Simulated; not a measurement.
# SI2O6: the band gap up the ladder of functionals

An exercise on one series of results from a longer session: the logs are not shown, and one member is left open.

The runs shown are made with an electronic-structure code. PAW datasets, plane waves. Calculated at 0 K for a non-magnetic cell.

## The system as given

The cell was relaxed beforehand with r2SCAN+rVV10.

The symmetry is C2/c (No. 15, monoclinic); conventional cell a = 15.199 Å, b = 4.680 Å, c = 9.828 Å, β = 125.2°, 15.87 Å³ an atom. Near S stand 4 O at 1.48–1.49 Å; near I stand 2 O at 1.97–1.99 Å; near O stand 1 S at 1.48 Å; near O stand 1 S at 1.49 Å; near O stand 2 I at 1.97–1.99 Å.

Structure file:

```cif
data_structure
_symmetry_space_group_name_H-M 'C2/c'
_symmetry_Int_Tables_number 15
_cell_length_a 15.1991
_cell_length_b 4.6797
_cell_length_c 9.8276
_cell_angle_alpha 90.000
_cell_angle_beta 125.177
_cell_angle_gamma 90.000
_cell_volume 571.35
loop_
_atom_site_label
_atom_site_type_symbol
_atom_site_symmetry_multiplicity
_atom_site_Wyckoff_symbol
_atom_site_fract_x
_atom_site_fract_y
_atom_site_fract_z
_atom_site_occupancy
S1 S 4 e 0.00000 0.81462 0.25000 1
I1 I 8 f 0.83648 0.28982 0.24691 1
O1 O 8 f 0.97859 0.63831 0.35290 1
O2 O 8 f 0.90531 0.99730 0.13130 1
O3 O 8 f 0.21583 0.49005 0.64165 1
```

Set-up of the first run:

Input file input.yaml:

```yaml
crystal:
  lattice:
    - [7.5995380707, -2.3398652917, -0.0178087618]
    - [7.5995380707, 2.3398652917, -0.0178087618]
    - [-5.6429231928, 0.0, 8.04601777]
  atoms:
    - { symbol: S, position: [0.1853829728, 0.8146170272, 0.25] }
    - { symbol: S, position: [0.8146170272, 0.1853829728, 0.75] }
    - { symbol: I, position: [0.5466589193, 0.1263075588, 0.2469088271] }
    - { symbol: I, position: [0.8736924412, 0.4533410807, 0.2530911729] }
    - { symbol: I, position: [0.4533410807, 0.8736924412, 0.7530911729] }
    - { symbol: I, position: [0.1263075588, 0.5466589193, 0.7469088271] }
    - { symbol: O, position: [0.3402856397, 0.616895845, 0.3529014409] }
    - { symbol: O, position: [0.383104155, 0.6597143603, 0.1470985591] }
    - { symbol: O, position: [0.6597143603, 0.383104155, 0.6470985591] }
    - { symbol: O, position: [0.616895845, 0.3402856397, 0.8529014409] }
    - { symbol: O, position: [0.9080081679, 0.9026085893, 0.1312961879] }
    - { symbol: O, position: [0.0973914107, 0.0919918321, 0.3687038121] }
    - { symbol: O, position: [0.725778266, 0.7058742175, 0.6416465111] }
    - { symbol: O, position: [0.2941257825, 0.274221734, 0.8583534889] }
    - { symbol: O, position: [0.274221734, 0.2941257825, 0.3583534889] }
    - { symbol: O, position: [0.7058742175, 0.725778266, 0.1416465111] }
    - { symbol: O, position: [0.9026085893, 0.9080081679, 0.6312961879] }
    - { symbol: O, position: [0.0919918321, 0.0973914107, 0.8687038121] }
kpoints:
  mp_grid: { grid: [6, 6, 4] }
  band_path:
    path:
      - [[0.0, 0.0, 0.0], [-0.2854736340295, 0.2854736340295, 7.736575776869e-20]]
      - [[-0.7145263659705, -0.2854736340295, 1.239380798553e-16], [-0.5, -0.5, 1.239380798553e-16], [0.0, 0.0, 0.0], [-0.5, -0.5, 0.5], [-0.7461334259174, -0.2538665740826, 0.5]]
      - [[-0.2538665740826, 0.2538665740826, 0.5], [-6.508494929909e-20, -6.508494929909e-20, 0.5], [0.0, 0.0, 0.0]]
      - [[-0.5, 9.856470781441e-17, 0.5], [0.0, 0.0, 0.0], [-0.5, 9.234874944745e-17, 6.196903992767e-17]]
    npoints: 10
hamiltonian:
  xc: pbe
scf:
  occupations: { method: fermi_dirac, width: 0.02 }
  n_extra_bands: 8
output:
  forces: true
  stress: true
  eigenvalues: true
```

Among the steps run: PBE bands along the symmetry lines; r2SCAN; HSE06; PBE+SOC; PBE0 at the same geometry.

One of the session's tables, all rows but one given; the rest of the session is left out.

| level | gap (eV) |
| --- | --- |
| PBE | ? |
| r2SCAN | 2.23 |
| HSE06 | 3.09 |
| PBE+SOC | 1.85 |
| PBE0 | 3.82 |

**Question.** Estimate the row for PBE.

As computed: gap (eV): 1.90. In the column «gap (eV)» it lies between PBE+SOC (1.85) and r2SCAN (2.23).

Meshes: PBE 6×6×4, r2SCAN 6×6×4, HSE06 4×4×2, PBE+SOC 6×6×4, PBE0 4×4×2

Against HSE06, PBE is short by 1.19 eV, at 61 % of it, and r2SCAN 72 %. PBE0 lies 0.73 eV above HSE06, which differs from it by screening the long-range exchange.

To keep in mind: Warnings in the runs' records: stress scf threshold loose, stress exchange threshold loose.

Time and hardware: 5 timed runs behind this (inputs of 18 atoms) took 7 to 85 s of wall time each (median 15 s), on one NVIDIA H100 GPU, with 4 threads of AMD EPYC 7R13 (Zen 3). Of these: PBE band structure, 7 s; r2SCAN single point, 8.4 s; PBE0 single point, 61 s; HSE06 single point, 85 s. Each time covers all that its run computed. The hosts were shared with other jobs. The program was a development build.
